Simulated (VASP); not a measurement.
# CdO: relaxed cell and band gap, by functional

CdO, Fm-3m (no. 225), 2 atoms in the cell.

| Functional | Volume (Å³/atom) | Change from the starting volume (fraction) | Gap, path and mesh (eV) |
|---|---|---|---|
| SCAN-L | 13.23 | 0.020 | 0.00 |
| rSCAN-L | 13.25 | 0.022 | 0.00 |
| r2SCAN-L | 13.30 | 0.025 | 0.00 |
| OFR2 | 13.02 | 0.004 | 0.00 |
| TASK | 14.04 | 0.083 | 0.64 |
| sregTM v3 | 13.26 | 0.022 | 0.00 |
| MS-B86bl | 13.52 | 0.043 | 0.00 |
| rMS-PBEl | 13.51 | 0.041 | 0.00 |
| rMS-RPBEl | 13.58 | 0.047 | 0.00 |
| rMS-B86bl | 13.52 | 0.043 | 0.00 |

Limits: rows 1, 2, 3, 4, 6, 7, 8, 9, 10: A zero gap at this level doesn't show that the crystal is a metal; rows 1, 2, 3, 4: functionals of the density's Laplacian are noisy on the grid, so small differences in pressure and volume may be numerical; spin-orbit coupling is left out, and with elements this heavy it changes the gap; row 5: TASK was built for band gaps, and its volumes can be far off.

## Input of the first row

INCAR.step1:
```
ALGO = Normal
EDIFF = 1E-5
ENCUT = 600
GGA = PE
GGA_COMPAT = F
ISIF = 2
ISMEAR = 0
KPAR = 2
LASPH = T
LCHARG = F
LREAL = F
LWAVE = T
NELM = 150
PREC = Accurate
SIGMA = 0.02
```

INCAR.step2:
```
ALGO = Normal
EDIFF = 1E-7
EDIFFG = -0.005
ENCUT = 600
GGA_COMPAT = F
IBRION = 2
ISIF = 3
ISMEAR = 0
ISTART = 1
KPAR = 2
LASPH = T
LCHARG = F
LMIXTAU = T
LREAL = F
LWAVE = F
METAGGA = SCANL
NELM = 150
NSW = 60
PREC = Accurate
SIGMA = 0.02
```

INCAR.step3, as INCAR.step2 but for:
```
- ISTART = 1
- NSW = 60
+ NSW = 40
```

INCAR.step4, as INCAR.step3 but for:
```
- EDIFFG = -0.005
- IBRION = 2
- ISIF = 3
- NSW = 40
+ ISIF = 2
+ NBANDS = 16
```

KPOINTS:
```
k-points
0
Gamma
  8 8 8
```

KPOINTS_OPT:
```
path GXWKGLUWLK,UX
8
line-mode
reciprocal
 0.0000000000  0.0000000000  0.0000000000  G
 0.5000000000  0.0000000000  0.5000000000  X

 0.5000000000  0.0000000000  0.5000000000  X
 0.5000000000  0.2500000000  0.7500000000  W

 0.5000000000  0.2500000000  0.7500000000  W
 0.3750000000  0.3750000000  0.7500000000  K

 0.3750000000  0.3750000000  0.7500000000  K
 0.0000000000  0.0000000000  0.0000000000  G

 0.0000000000  0.0000000000  0.0000000000  G
 0.5000000000  0.5000000000  0.5000000000  L

 0.5000000000  0.5000000000  0.5000000000  L
 0.6250000000  0.2500000000  0.6250000000  U

 0.6250000000  0.2500000000  0.6250000000  U
 0.5000000000  0.2500000000  0.7500000000  W

 0.5000000000  0.2500000000  0.7500000000  W
 0.5000000000  0.5000000000  0.5000000000  L

 0.5000000000  0.5000000000  0.5000000000  L
 0.3750000000  0.3750000000  0.7500000000  K

 0.6250000000  0.2500000000  0.6250000000  U
 0.5000000000  0.0000000000  0.5000000000  X
```

POSCAR.step1:
```
CdO
1.0
    0.0000000000      2.3495000000      2.3495000000
    2.3495000000      0.0000000000      2.3495000000
    2.3495000000      2.3495000000      0.0000000000
Cd O
1 1
Direct
    0.0000000000      0.0000000000      0.0000000000
    0.5000000000      0.5000000000      0.5000000000
```

Commands (each step's output is kept before the next begins):
```
cat potpaw_PBE.64/Cd/POTCAR potpaw_PBE.64/O/POTCAR > POTCAR
cp INCAR.step1 INCAR
cp POSCAR.step1 POSCAR
mpirun -np 2 vasp_std > vasp.out
cp INCAR.step2 INCAR
mpirun -np 2 vasp_std > vasp.out
cp CONTCAR POSCAR
rm WAVECAR CHG
cp INCAR.step3 INCAR
mpirun -np 2 vasp_std > vasp.out
cp CONTCAR POSCAR
rm WAVECAR CHG
cp INCAR.step4 INCAR
mpirun -np 2 vasp_std > vasp.out
```

Changes of the last row against the first:
```
(steps 2 and 3 and 4)
- METAGGA = SCANL
+ METAGGA = RMSB86BL
```

VASP 6.6.1 took 108 s on 2 cores (Intel Xeon Platinum 8375C @ 2.90GHz (Ice Lake)), a shared host.
